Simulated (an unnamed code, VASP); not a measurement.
## NiS: VASP beside the unnamed code

Aim: how closely do two programs agree when they are given the same cell, functional and k mesh? The cell is taken from a series of VASP runs on this material, whose earlier steps may have relaxed, scaled or displaced it; both programs get it as it stands.

Program: the unnamed code. Level of theory: plane waves, with VASP 6.6.1 beside it; relaxation of cell and atoms at PBEsol and relaxation of cell and atoms at LDA, DFT+U. Results are calculated unless marked as measured.

## Step 1: The starting structure

The structure is hexagonal, space group P6_3/mmc (No. 194). The conventional cell has a = 3.406 Å, b = 3.406 Å, c = 5.076 Å, α = 90.00°, β = 90.00°, γ = 120.00°. Nearest to Ni lie 6 S at 2.34 Å and 2 Ni at 2.54 Å. Nearest to S lie 6 Ni at 2.34 Å. Farther neighbours and most contacts between anions are not listed.

## Step 2: VASP: relaxation of cell and atoms, PBEsol

The relaxed volume is the usual yardstick between codes: its relative difference is about their pressure difference at one cell divided by the bulk modulus.

Lines of VASP's logs that name or quote its potential files are left out.

Contents of INCAR:

```
SYSTEM = NiS
PREC = Accurate
ENCUT = 450
EDIFF = 1E-06
NELM = 100
ISMEAR = 1
SIGMA = 0.15
LREAL = .FALSE.
ALGO = Normal
GGA = PS
NBANDS = 24
ISPIN = 2
MAGMOM = 1 -1 0 0
LMAXMIX = 4
LORBIT = 11
LWAVE = .FALSE.
LCHARG = .FALSE.
KPAR = 4
IBRION = 2
NSW = 50
ISIF = 3
EDIFFG = -0.004
```

Contents of POSCAR:

```
NiS
1.0
    3.4059360900      0.0000000000      0.0000000000
   -1.7029680451      2.9496271777      0.0000000000
    0.0000000000      0.0000000000      5.0763183624
Ni S
2 2
Direct
    0.0000000000      0.0000000000      0.5000000000
    0.0000000000      0.0000000000      0.0000000000
    0.6666666667      0.3333333333      0.7500000000
    0.3333333333      0.6666666667      0.2500000000
```

Contents of KPOINTS:

```
Automatic mesh
0
Gamma
12 12 8
0 0 0
```

The projector-augmented-wave data sets are Ni and S (PBE family, release 64).

The run is started by

```sh
mpirun -np 4 vasp_std
```

Numbers of over 12 decimals in the logs are rounded to 6 here.

What it wrote:

```text
[banner, memory and clock lines left out]
running    4 mpi-ranks, on    1 nodes
 distrk:  each k-point on    1 cores,    4 groups
 distr:  one band on    1 cores,    1 groups

 POSCAR found type information on POSCAR NiS
 POSCAR found :  2 types and       4 ions
|                                                                             |
|               ----> ADVICE to this user running VASP <----                  |
|                                                                             |
|     You enforced a specific xc type in the INCAR file but a different       |
|     [... a line on the potential file left out ...]
|     I HOPE YOU KNOW WHAT YOU ARE DOING!                                     |
|                                                                             |

 LDA part: xc-table for (Slater+PW92), standard interpolation
 POSCAR, INCAR and KPOINTS ok, starting setup
 FFT: planning ... GRIDC
 FFT: planning ... GRID_SOFT
 FFT: planning ... GRID
 WAVECAR not read
 entering main loop
       N       E                     dE             d eps       ncg     rms          rms(c)
DAV:   1     0.195518950074E+03    0.19552E+03   -0.12991E+04  9248   0.140E+03
DAV:   2    -0.862291678728E+01   -0.20414E+03   -0.19026E+03  9672   0.300E+02
DAV:   3    -0.243056417194E+02   -0.15683E+02   -0.15048E+02 11520   0.939E+01
DAV:   4    -0.247657977692E+02   -0.46016E+00   -0.45907E+00 10712   0.163E+01
DAV:   5    -0.247832033128E+02   -0.17406E-01   -0.17402E-01 12440   0.320E+00    0.225E+01
DAV:   6    -0.266038588901E+02   -0.18207E+01   -0.28374E+01 10776   0.102E+02    0.237E+01
DAV:   7    -0.224641003238E+02    0.41398E+01   -0.10520E+01 10560   0.796E+01    0.789E+00
DAV:   8    -0.225685167698E+02   -0.10442E+00   -0.12505E+00 12632   0.840E+00    0.243E+00
DAV:   9    -0.225432376109E+02    0.25279E-01   -0.49884E-02 13040   0.411E+00    0.791E-01
DAV:  10    -0.225428764569E+02    0.36115E-03   -0.10633E-02 14056   0.981E-01    0.376E-01
DAV:  11    -0.225428670940E+02    0.93629E-05   -0.15942E-03 14632   0.762E-01    0.112E-01
DAV:  12    -0.225429441890E+02   -0.77095E-04   -0.32099E-04 14296   0.342E-01    0.551E-02
DAV:  13    -0.225429692964E+02   -0.25107E-04   -0.58151E-05 13112   0.851E-02    0.374E-02
DAV:  14    -0.225429635608E+02    0.57357E-05   -0.97822E-06 13960   0.413E-02    0.174E-02
DAV:  15    -0.225429633853E+02    0.17547E-06   -0.49883E-06 12720   0.366E-02
   1 F= -.22542963E+02 E0= -.22542670E+02  d E =-.225430E+02  mag=    -0.0000
 curvature:   0.00 expect dE= 0.000E+00 dE for cont linesearch  0.000E+00
 trial: gam= 0.00000 g(F)=  0.310E-47 g(S)=  0.385E-04 ort = 0.000E+00 (trialstep = 0.100E+01)
 search vector abs. value=  0.385E-04
 bond charge predicted
       N       E                     dE             d eps       ncg     rms          rms(c)
DAV:   1    -0.225435117637E+02   -0.54820E-03   -0.62220E-03  9928   0.114E+00    0.210E-01
DAV:   2    -0.225437341243E+02   -0.22236E-03   -0.48901E-03 10336   0.149E+00    0.219E-01
DAV:   3    -0.225429851234E+02    0.74900E-03   -0.16245E-03 10384   0.925E-01    0.489E-02
DAV:   4    -0.225429631636E+02    0.21960E-04   -0.14034E-04 10560   0.818E-02    0.219E-02
DAV:   5    -0.225429608436E+02    0.23200E-05   -0.50162E-06 12416   0.308E-02    0.122E-02
DAV:   6    -0.225429606742E+02    0.16938E-06   -0.22798E-06  7672   0.122E-02
   2 F= -.22542961E+02 E0= -.22542663E+02  d E =0.271109E-05  mag=    -0.0000
 trial-energy change:    0.000003  1 .order   -0.000019   -0.000039    0.000000
 step:   0.9936(harm=  0.9936)  dis= 0.00000  next Energy=   -22.542983 (dE=-0.191E-04)
 reached required accuracy - stopping structural energy minimisation
```

OUTCAR, selected parts (step 2):

```text
ion  position               nearest neighbor table
   1  0.000  0.000  0.500-   3 2.34   4 2.34   3 2.34   4 2.34   3 2.34   4 2.34   2 2.54   2 2.54

  LATTYP: Found a hexagonal cell.
 ALAT       =     3.4059360900
 C/A-ratio  =     1.4904326530

 Subroutine GETGRP returns: Found 24 space group operations
 (whereof 12 operations were pure point group operations)

The static configuration has the point symmetry D_3d.
 The point group associated with its full space group is D_6h.

 Found     95 irreducible k-points:

   k-points           NKPTS =     95   k-points in BZ     NKDIM =     95   number of bands    NBANDS=     24

   dimension x,y,z NGX =    24 NGY =   24 NGZ =   36
   dimension x,y,z NGXF=    48 NGYF=   48 NGZF=   72

   ENCUT  =  450.0 eV  33.07 Ry    5.75 a.u.   5.89  5.89  8.78*2*pi/ulx,y,z

   NELECT =      32.0000    total number of electrons

 k-points in reciprocal lattice and weights: Automatic mesh
   0.00000000  0.00000000  0.00000000       0.001
   0.08333333  0.00000000  0.00000000       0.005
   0.16666667 -0.00000000  0.00000000       0.005
   0.25000000  0.00000000  0.00000000       0.005
   0.33333333  0.00000000  0.00000000       0.005
   0.41666667  0.00000000  0.00000000       0.005
   0.50000000  0.00000000  0.00000000       0.003
   0.08333333  0.08333333  0.00000000       0.005
   0.16666667  0.08333333  0.00000000       0.010
[...]
0.33333333  0.25000000  0.50000000       0.010
   0.33333333  0.33333333  0.50000000       0.002

 average (electrostatic) potential at core
       1 -82.0719       2 -82.0719       3 -83.3953       4 -83.3953

 E-fermi :   9.3725

 spin component 1
 k-point     1 :       0.0000    0.0000    0.0000
  band No.  band energies     occupation
    ...
     12       7.6430      1.00000
     13       7.8654      1.00000
     14       7.8654      1.00000
     15       8.7516      1.00000
     16       9.1303      1.02236
     17      11.0035     -0.00000
     18      11.0035     -0.00000
     19      12.6520      0.00000
     20      14.2288      0.00000
     21      15.9086      0.00000
    ...

 k-point     2 :       0.0833    0.0000    0.0000
  band No.  band energies     occupation
    ...
     12       7.7688      1.00000
     13       7.8288      1.00000
     14       7.8630      1.00000
     15       9.0287      1.00278
     16       9.1089      1.01611
     17      10.5732     -0.00000
     18      10.9260     -0.00000
     19      13.2459      0.00000
     20      14.6683      0.00000
     21      15.8017      0.00000
    ...

 k-point     3 :       0.1667   -0.0000    0.0000
  band No.  band energies     occupation
    ...
     11       7.4881      1.00000
     12       7.7753      1.00000
     13       7.8577      1.00000
     14       7.8992      1.00000
     15       9.0245      1.00249
     16       9.5545     -0.03544
     17       9.8861     -0.00001
     18      10.8225     -0.00000
     19      13.9832      0.00000
     20      15.5032      0.00000
    ...

 k-point     4 :       0.2500    0.0000    0.0000
  band No.  band energies     occupation
    ...
     12       7.7196      1.00000
     13       7.8473      1.00000
     14       7.8555      1.00000
     15       8.8501      1.00000
     16       9.2583      0.97954
     17       9.9807     -0.00000
     18      10.8489     -0.00000
     19      14.0501      0.00000
     20      15.6249      0.00000
     21      15.7103      0.00000
    ...

 k-point     5 :       0.3333    0.0000    0.0000
  band No.  band energies     occupation
    ...
     12       7.6600      1.00000
     13       7.6728      1.00000
     14       7.8637      1.00000
     15       8.5423      1.00000
     16       8.8207      1.00000
     17      10.1524     -0.00000
     18      10.9751     -0.00000
     19      13.9175      0.00000
     20      14.9334      0.00000
     21      15.0512      0.00000
    ...

 k-point     6 :       0.4167    0.0000    0.0000
  band No.  band energies     occupation
    ...
     12       7.5076      1.00000
     13       7.5904      1.00000
     14       7.8829      1.00000
     15       8.1821      1.00000
     16       8.6306      1.00000
     17      10.1449     -0.00000
     18      11.0954     -0.00000
     19      13.8787      0.00000
     20      14.4291      0.00000
     21      14.7648      0.00000
    ...

  Total        0.0021608      0.0021608     -0.0029249     -0.0000000      0.0000000     -0.0000000
  in kB        0.0679640      0.0679640     -0.0919987     -0.0000000      0.0000000     -0.0000000
  external PRESSURE =       0.0146431 kB  Pullay stress =       0.0000000 kB

  energy-cutoff  :      450.00
  volume of cell :       50.94
      direct lattice vectors                 reciprocal lattice vectors
     3.404703617  0.000000000  0.000000000     0.293711322  0.169574311  0.000000000
    -1.702351809  2.948559825 -0.000000000    -0.000000000  0.339148621 -0.000000000
    -0.000000000  0.000000000  5.074033153    -0.000000000  0.000000000  0.197081881

 POSITION                                       TOTAL-FORCE (eV/Angst)
 -----------------------------------------------------------------------------------
     -0.00000      0.00000      2.53702         0.000000     -0.000000      0.000000
     -0.00000      0.00000      5.07403         0.000000     -0.000000      0.000000
      1.70235      0.98285      3.80552        -0.000000      0.000000      0.000000
     -0.00000      1.96571      1.26851         0.000000     -0.000000     -0.000000
 -----------------------------------------------------------------------------------
    total drift:                               -0.000000      0.000000      0.000000

  FREE ENERGIE OF THE ION-ELECTRON SYSTEM (eV)
  ---------------------------------------------------
  free  energy   TOTEN  =       -22.5429606742 eV

  energy  without entropy=      -22.5420681344  energy(sigma->0) =      -22.54266316

 reached required accuracy - stopping structural energy minimisation

 total charge
# of ion       s       p       d       tot
------------------------------------------
    1        0.418   0.520   8.454   9.393
    2        0.418   0.520   8.454   9.393
    3        1.349   2.277   0.000   3.626
    4        1.349   2.277   0.000   3.626
--------------------------------------------------
tot          3.534   5.595  16.908  26.037

 magnetization (x)
# of ion       s       p       d       tot
------------------------------------------
    1       -0.000  -0.000   0.000   0.000
    2        0.000   0.000  -0.000  -0.000
    3        0.000   0.000   0.000   0.000
    4        0.000   0.000   0.000   0.000
--------------------------------------------------
tot          0.000   0.000   0.000   0.000

[... 1 further part left out ...]
```

CONTCAR:

```
NiS
   1.00000000000000
     3.4047036172966796    0.0000000000000418    0.0000000000000000
    -1.7023518087482674    2.9485598250293310   -0.0000000000000000
    -0.0000000000000000    0.0000000000000000    5.0740331532048835
  Ni              S
     2     2
Direct
     0.0000000000000000    0.0000000000000000    0.5000000000000000
     0.0000000000000000    0.0000000000000000    1.0000000000000000
     0.6666666667000030    0.3333333332999970    0.7500000000000000
     0.3333333332999970    0.6666666667000030    0.2500000000000000
```

[end of part 1 of 2]

[Lines on the potential files, build, host, timing and source positions are cut from VASP's logs without a mark.]

[Logs are printed without paths, hosts, clocks, repeated set-up lines and the standing remarks that a program may print on its own settings, such as how far it seeks lower states.]

[Hosts, paths, dates, database ids (printed as entryN), source tags and the programs' standing remarks are cut or masked in the printed files.]
